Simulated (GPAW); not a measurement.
Zr2AlSi:

```xyz
4
Lattice="3.8495 0.0000 0.0000 0.0000 1.9272 5.0905 0.0000 -1.9272 5.0905" Properties=species:S:1:pos:R:3 pbc="T T T"
Zr    1.9247    0.0000    8.7179
Zr    0.0000    0.0000    1.4602
Si    1.9247    0.0000    5.9023
Al    0.0000    0.0000    4.2817
```

The cell comes from a database or a generator and needn't be the stable form of this composition.

| Item | Value |
| --- | --- |
| Program | GPAW 26.7.0 |
| Task | relaxation of cell and atoms |
| Functional | PBEsol |
| Potentials or basis | PAW data sets generated in the run's folder for this functional |
| Cutoff | 600 eV |
| Basis | pw |
| k mesh | 5 × 5 × 5 |
| Occupations | fermi-dirac, width 0.05 eV |
| Spin | no spin polarisation |

At the start: pressure -3.5 GPa; volume 18.88 Å³/atom.

How do energy, volume and symmetry change on relaxing?

Over 7 steps the energy falls by 8.7 meV/atom and the volume is 18.32 Å³/atom (-3.0 %); space group Amm2 (No. 38, to 0.05 Å).

The path:
```csv
step,energy change (eV),largest force (eV/Å),pressure (GPa),volume (Å³)
1,0.0000,0.0958,-3.45,75.53
2,-0.0070,0.0910,-2.95,75.20
3,-0.0268,0.0622,0.36,73.22
4,-0.0274,0.0590,0.28,73.26
5,-0.0347,0.0125,-0.38,73.49
6,-0.0349,0.0124,-0.13,73.34
7,-0.0349,0.0104,0.01,73.27
```

Final structure:
```
Zr Si Al
1.0
     3.84537    0.00000    0.00000
     0.00000    1.87673    5.07629
     0.00000   -1.87673    5.07629
Zr Si Al
2 1 1
Direct
  0.50000 0.85339 0.85339
  0.00000 0.14642 0.14642
  0.50000 0.57821 0.57821
  0.00000 0.42198 0.42198
```

Caveat: the real-space grid changes only in steps as the cell moves.

The PBEsol cell relaxation behind this (4 atoms in its input) took 6 min of wall time on one thread of Arm Neoverse V1. The host was shared, so the time is rough.
